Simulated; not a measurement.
# Sensitivity of the gradients in In2O3 to the input

Cell: a COD entry whose atoms were relaxed with PBE, the cell held.

Space group Ia-3 (No. 206); a = 10.1200 Å.

```csv
site,Wyckoff,site symmetry,x,y,z
In1,8b,.-3.,0.2500,0.2500,0.2500
In5,24d,2..,0.9662,0.0000,0.2500
O,48e,1,0.1186,0.1089,0.3453
```

One atom of each set is listed; the run and its k-mesh use a cell of 40 atoms with edges of 8.76, 8.76, 8.76 Å.

Reference run. Method: Kohn–Sham DFT, PBE, plane waves and PAW, scalar-relativistic, 420 eV cutoff, Γ-centred 3×3×3 k-points, Fermi–Dirac smearing 0.02 eV.

Problem. The input is changed as follows: `total_charge`: not typed → 1. What happens to V_zz (10²¹ V/m²) and η?

Solution. 

```csv
site,V_zz reference,η reference,V_zz changed,η changed
In1,8.36,0.00,8.38,0.00
In5,5.28,0.96,-5.00,0.99
O,-2.51,0.43,-2.12,0.85
```

The largest change of V_zz along a kept axis is on O, from -2.51 to -2.12. In per cent, |V_zz| changes by 0 on In, -15 on O (all sites that start above 2, bar those whose gradient vanishes or changes sign or whose main axis turns by over 40°). Where |V_zz| stays above 0.1 and the axes keep their order, η moves most on O, from 0.43 to 0.85. On In5 the largest principal value lies along another axis in the second run, so the two V_zz can't be compared directly. The changed cell holds a charge of +1 on a uniform background, so it isn't the neutral crystal. It has an odd number of electrons and no spin polarisation, so the extra carrier is shared by both spins and spread out, where a real one carries spin and can localise. The gap no longer holds the Fermi energy in the changed run, so its gradients also hang on the k-mesh and the smearing.

On the reference run: At this cell the PBE pressure is 8 GPa, so with PBE the cell would grow if it were relaxed. Without spin–orbit coupling (the program notes it for In) the gradients can shift by some per cent, and by up to a factor of two, as the program warns. The database positions were far from equilibrium, so the relaxed structure may not be the compound's real one.

Cost: of two timed runs behind this (inputs of 40 atoms), the shorter took 66 s of wall time and the longer 5.1 min, on one thread of Intel Xeon Platinum 8259CL (Skylake/Cascade Lake). Launch command: `dft run input.yaml --threads 1 --pin off --max-ram 3072MiB --backend cpu --events-out ev --progress --plain --runs-dir out`. The hosts were shared with other jobs. The program was a development build.
